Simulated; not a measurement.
# WO2 (Pnnm): a series of runs

Runs on WO2. Level: PBE. Tasks: single point.

Program: an electronic-structure code. These are calculated values, not measurements. Logs are shortened: lines on timing, memory, paths and dates and some standing lists are left out, and cuts for length are marked.

## (1) The cell of the first run

It takes space group Pnnm (No. 58, orthorhombic). The conventional cell has a = 4.860 Å, b = 4.957 Å, c = 2.770 Å, α = 90.00°, β = 90.00°, γ = 90.00°. W (site symmetry 2/m) has 6 O at 1.96 to 2.08 Å as nearest neighbours. Around O (site symmetry m) lie 3 W at 1.96 to 2.08 Å.

## (2) Single point, PBE (strained by +2 %)

Input file input.yaml:

```yaml
crystal:
  lattice:
    - [4.9572, 0.0, 0.0]
    - [0.0, 4.86, 0.0]
    - [0.0, 0.0, 2.77]
  atoms:
    - { symbol: W, position: [0.5, 0.5, 0.5] }
    - { symbol: W, position: [0.0, 0.0, 0.0] }
    - { symbol: O, position: [0.8, 0.2, 0.5] }
    - { symbol: O, position: [0.7, 0.7, 0.0] }
    - { symbol: O, position: [0.2, 0.8, 0.5] }
    - { symbol: O, position: [0.3, 0.3, 0.0] }
hamiltonian:
  xc: pbe
  pseudopotentials: { kind: paw }
kpoints:
  mp_grid: { grid: [5, 5, 7] }
scf:
  occupations: { method: fermi_dirac, width: 0.05 }
output:
  forces: true
  stress: true
  eigenvalues: true
  write_density: true
  write_potential: true
  elf: true
  volumetric_format: npy
```

Potentials or basis: built-in PAW.

The run is started by

```bash
> dft run input.yaml --threads 2 --pin off --max-ram 5632MiB --backend cpu --events-out ev --progress --plain --runs-dir out
```

Output:

```text
Warning: RAYON_NUM_THREADS=2 ignored (pool sized by the plan → 2); use --threads N
Engine: dft, aarch64-unknown-linux-gnu
Pseudopotentials: kind: paw
Pseudopotential: W, paw, valence charge 14, recommended cutoff 420 eV (normal), W.paw
Pseudopotential: O, paw, valence charge 6, recommended cutoff 420 eV (normal), O.paw
Functional definition: PBE
  parameter kappa = 0.804
  parameter beta = 0.06672455060314922
  exchange = pbe_x(kappa = kappa, mu = beta*pi^2/3)
  correlation = pbe_c(beta = beta)
Crystal: 6 atoms, lattice volume = 66.735 Å³
Basis set: ecut = 420 eV, 1317 PW (Γ), exchange–correlation on 72×72×40 points (8 copies of the dense FFT grid, shifted against one another)
Bands: 32, of which v1, the nominal top of the filled ones, is band 26 counted from 1 (25 counted from 0)
Symmetry: 8 space group operations
Space group: Pnnm (ITA 58), of the structure as read, at distance tolerance 4.1e-5 Å
k-points: 36 of 175
Non-local potential: W, projectors of the file, l = 0: 3, l = 1: 2, l = 2: 2, l = 3: 1
Non-local potential: O, projectors of the file, l = 0: 2, l = 1: 2, l = 2: 1
PAW form: soft (Blöchl's): semilocal exchange-correlation on the pseudo side does not see the compensation charge
PAW one-centre angular grid: W, 590 points (default); XC on 64 Gauss nodes
PAW one-centre angular grid: O, 110 points (default); XC on 64 Gauss nodes
Initial density: superposition of atomic densities (neutral atoms: chi_scale 0, normalization atom), corrected by the library's trained network
Initial wavefunctions: pseudopotential atomic-orbital guess
Functional: x = pbe(κ = 0.804, μ = 0.2195149727645171), c = pbe(β = 0.06672455060314922)
SCF iter   1: F=—  HF=-23039.671004 eV  |F-HF|=—  |Δ(HF+E_count)|=         —  Δρ=1.03e-2  dr2=4.79e-2  ethr=1.77e-3  ⟨swp⟩=6.1  Hψ=4954  notcnv=0
preconditioner: auto → LDOS  [metal: Δε(μ)=0.021 eV  Ē_g=11.424 eV  σ=0.050 eV  W_gap=0.11  n_scr=22 (ndim 8)  ℏωp=27.3 eV  f_vac=0.052  D(μ)=2.36/eV (n_scr^D=10)  β→1.0]
SCF iter   2: F=—  HF=-23039.662283 eV  |F-HF|=—  |Δ(HF+E_count)|=   8.72e-3  Δρ=4.49e-3  dr2=9.62e-3  ethr=9.21e-5  ⟨swp⟩=2.1  Hψ=2471  notcnv=0
SCF iter   3: F=—  HF=-23039.659306 eV  |F-HF|=—  |Δ(HF+E_count)|=   2.98e-3  Δρ=1.08e-3  dr2=4.93e-4  ethr=1.85e-5  ⟨swp⟩=2.0  Hψ=2014  notcnv=0
SCF iter   4: F=—  HF=-23039.659235 eV  |F-HF|=—  |Δ(HF+E_count)|=   7.09e-5  Δρ=3.44e-4  dr2=7.26e-5  ethr=9.48e-7  ⟨swp⟩=2.3  Hψ=1879  notcnv=0
SCF iter   5: F=—  HF=-23039.659132 eV  |F-HF|=—  |Δ(HF+E_count)|=   1.03e-4  Δρ=7.53e-5  dr2=1.98e-6  ethr=1.40e-7  ⟨swp⟩=2.0  Hψ=1598  notcnv=0
SCF iter   6: F=-23039.659133 eV  HF=-23039.659133 eV  |F-HF|=4.13e-9  |Δ(HF+E_count)|=   7.87e-7  Δρ=1.20e-5  dr2=4.40e-8  ethr=1.92e-10  ⟨swp⟩=8.2  Hψ=8920  notcnv=0
SCF 1 converged in 6 iterations: F = -23039.659133 eV  dr2 = 4.40e-8
SCF converged after 6 iterations
Free energy (F): -23039.659133 eV
Harris-Foulkes:  -23039.659133 eV  (|F-HF|=4.13e-9)
Internal energy: -23039.637952 eV  (E = F + TS)
E sigma→0 (E₀):  -23039.648542 eV
Entropy (-TS):   -0.021181 eV (-3.530 meV/atom)
Fermi energy:    14.891611 eV
--- Per-component energies (eV) ---
  E_band       = -342.363532
  E_kinetic    = 1609.198957
  E_local      = -3194.558305  (includes V_loc(G=0)·N_el)
  E_nonlocal   = 193.340130
  E_hartree    = 1148.308070
  E_xc         = -827.791021
  E_vxc        = -852.616192  (∫ρ·V_xc dr)
  E_paw        = -17758.704652  (= ΣΔE_a)
  E_vpaw       = -394.347958  (= ΣTr[D̂ρ^β])
  E_aug_tail   = 0.009703  (compensation charges beyond the density's cutoff)
  E_ewald      = -4209.440833
  E_smearing   = -0.021181  (= −TS)
  E_closure    = -0.000000  (closes the sum)
  Σ components = -23039.659133   (vs F -23039.659133, Δ=0.00e0)
--- Forces (eV/Å), atoms counted from 1 ---
  atom   1  W     -0.00000000     0.00000000     0.00000000
  atom   2  W      0.00000000     0.00000000     0.00000000
  atom   3  O     -2.42429774     2.41092122     0.00000000
  atom   4  O      2.42429774     2.41092122     0.00000000
  atom   5  O      2.42429774    -2.41092122     0.00000000
  atom   6  O     -2.42429774    -2.41092122     0.00000000
  max |Σ_I F_I| component: 1.78e-15 eV/Å
--- Stress (GPa, compression-positive) ---
       10.342742       0.000000       0.000000
        0.000000      11.878262       0.000000
        0.000000       0.000000      19.921354
  P = ⅓ Tr σ = 14.0475 GPa (140.475 kbar)
--- Band table (eV; the first three rows and the last of 36) ---
  k-point 0: bands = ["-60.8452", "-60.8415", "-25.2509", "-25.2405", "-25.1210", "-25.1163", "-24.8836", "-24.8621", "-7.1692", "-6.2373", "-5.0782", "-5.0263", "4.4856", "4.9644", "6.0721", "7.4904", "7.5544", "8.4950", "8.5514", "10.0638", "10.3520", "10.4595", "10.7464", "10.7693", "12.5873", "12.6662", "14.8153", "15.4551", "15.4567", "17.6373", "18.0020", "18.1171"]
  k-point 1: bands = ["-60.8341", "-60.8308", "-25.2188", "-25.2094", "-25.0965", "-25.0923", "-25.0814", "-25.0633", "-6.8557", "-5.9922", "-5.2596", "-5.2147", "5.0168", "5.3970", "6.3578", "6.9005", "6.9398", "9.0136", "9.1422", "9.2212", "9.6434", "10.0166", "10.0860", "10.8399", "13.3102", "13.4630", "14.5464", "15.2318", "15.2677", "17.7683", "18.1888", "18.7530"]
  k-point 2: bands = ["-60.8091", "-60.8068", "-25.5050", "-25.4942", "-25.1522", "-25.1463", "-25.0331", "-25.0308", "-6.1166", "-5.6698", "-5.6414", "-5.4752", "6.2621", "6.3139", "6.5736", "6.5900", "7.1828", "7.3470", "7.9567", "8.9740", "9.0105", "9.6631", "9.7224", "10.7311", "14.1535", "14.8219", "15.1849", "15.2471", "15.2733", "16.8368", "19.1213", "19.6434"]
  k-point 35: bands = ["-60.7882", "-60.7881", "-25.8244", "-25.8237", "-25.1051", "-25.1036", "-24.9740", "-24.9735", "-6.1272", "-6.0334", "-5.2251", "-5.1059", "5.9231", "6.2437", "6.4728", "6.6761", "7.0748", "7.5657", "7.6684", "8.3406", "9.6794", "9.7838", "10.1192", "10.3504", "14.0920", "14.7854", "14.8079", "15.5522", "17.3629", "17.4462", "19.3091", "19.7816"]
```

Run time: 3.4 s. Hardware: 2 threads of Arm Neoverse V1, shared host; peak memory 0.36 GiB.

What came out:

```
Free energy            : -23039.6591 eV
Pressure               : 14.0 GPa
Largest force          : 3.419 eV/Å
Band gap on the k mesh : none (metal or under the smearing width)
```

Forces in eV/Å, atoms in the order of the input:
```
W    0.000  0.000  0.000
W    0.000  0.000  0.000
O   -2.424  2.411  0.000
O    2.424  2.411  0.000
O    2.424 -2.411  0.000
O   -2.424 -2.411  0.000
```

Caveat: the pressure holds a Pulay correction of +0.7 GPa for the finite cutoff; forces of over 1 eV/Å show positions far from the minimum, so gaps and moduli don't describe the material at rest.

## (3) Single point, PBE (strained by +4 %)

input.yaml: that of step 2 with these lines changed.

```diff
@@ -2,3 +2,3 @@
   lattice:
-    - [4.9572, 0.0, 0.0]
+    - [5.0544, 0.0, 0.0]
     - [0.0, 4.86, 0.0]
```

Potentials or basis: built-in PAW.

The run is started by

```bash
> dft run input.yaml --threads 2 --pin off --max-ram 5632MiB --backend cpu --events-out ev --progress --plain --runs-dir out
```

It took 3.5 s on 2 threads of Arm Neoverse V1, shared host; peak memory 0.36 GiB.

The run converged. Its results:

| Property | Result |
| --- | --- |
| Free energy | -23039.7151 eV |
| Pressure | 8.2 GPa |
| Largest force | 3.215 eV/Å |
| Band gap on the k mesh | none (metal or under the smearing width) |

Forces in eV/Å, atoms in the order of the input:
```
W    0.000  0.000  0.000
W    0.000  0.000  0.000
O   -2.285  2.262  0.000
O    2.285  2.262  0.000
O    2.285 -2.262  0.000
O   -2.285 -2.262  0.000
```

Stress tensor (GPa, compression positive):
```
 3.44  0.00  0.00
 0.00  6.81  0.00
 0.00  0.00 14.46
```

Levels at points of the mesh, in eV from the Fermi level:
| k point | band 23 | band 24 | band 25 | band 26 | band 27 | band 28 | band 29 | band 30 |
| --- | --- | --- | --- | --- | --- | --- | --- | --- |
| (0.00, 0.00, 0.00) | -4.06 | -4.01 | -2.32 | -2.26 | -0.04 | 0.61 | 0.62 | 2.59 |

Caveat: the pressure holds a Pulay correction of +0.7 GPa for the finite cutoff; forces of over 1 eV/Å show positions far from the minimum, so gaps and moduli don't describe the material at rest. Spin-orbit coupling is left out, which matters for the levels of W.
